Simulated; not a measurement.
Crystal: VO2.

```
CELL_PARAMETERS angstrom
5.43648 0.00000 0.00000
0.00000 4.50496 0.00000
-2.03680 0.00000 5.03763
ATOMIC_POSITIONS crystal
V 0.24917 0.00422 0.24518
V 0.75083 0.50422 0.25482
V 0.75083 0.99578 0.75482
V 0.24917 0.49578 0.74518
O 0.40081 0.29863 0.10095
O 0.59919 0.79863 0.39905
O 0.59919 0.70137 0.89905
O 0.40081 0.20137 0.60095
O 0.10015 0.79831 0.90094
O 0.89985 0.29831 0.59906
O 0.89985 0.20169 0.09906
O 0.10015 0.70169 0.40094
```

The cell is a database's computed one.

Base run:

```yaml
Program: an electronic-structure code
Functional: r2SCAN
Potentials_or_basis: built-in PAW
Cutoff: "500 eV (not typed: the program's choice for these potentials)"
k_mesh: 5 × 6 × 5
Occupations: fermi-dirac, width 0.05 eV
Spin: collinear spin, ferromagnetic start
Starting_moments: "[2.0, 2.0, 2.0, 2.0, 0.0, 0.0, 0.0, 0.0, 0.0, 0.0, 0.0, 0.0] μB"
```

Its results: band gap on the k mesh none (metal or under the smearing width); pressure -11.7 GPa; net moment 4.00 μB per cell; site moments V +0.87; O -0.06 μB; largest force 0.184 eV/Å.

The run is repeated on the same cell with these changes: functional from r2SCAN to SVWN5; cutoff from 500 eV (not typed: the program's choice for these potentials) to 420 eV (not typed: the program's choice for these potentials). What comes out?

Band gap on the k mesh none (metal or under the smearing width); pressure -22.4 GPa; net moment 4.00 μB per cell; site moments V +0.82; O -0.05 μB; largest force 0.352 eV/Å.

Caveats: semilocal functionals often make such compounds metallic where correlation or magnetic order opens a gap, which also shifts bond lengths; the PAW data sets come from PBE, with cores solved anew for the run's functional, which leaves a small shift of forces and pressure; the magnetic or orbital state may not be the lowest (some runs); so large a pressure means that the cell lies far from this level's equilibrium, or that cutoff or potentials fall short (some runs).

Wall times with 12 atoms in the input: SVWN5 band structure, 53 s; r2SCAN band structure, 2.1 min. They ran on 2 threads of Intel Xeon Platinum 8488C (Sapphire Rapids). Launch command: `dft run input.yaml --threads 2 --pin off --max-ram 5120MiB --backend cpu --events-out ev --progress --plain --runs-dir out`. Each time covers all that its run computed. The hosts were shared, so the times are rough. The program was a development build.
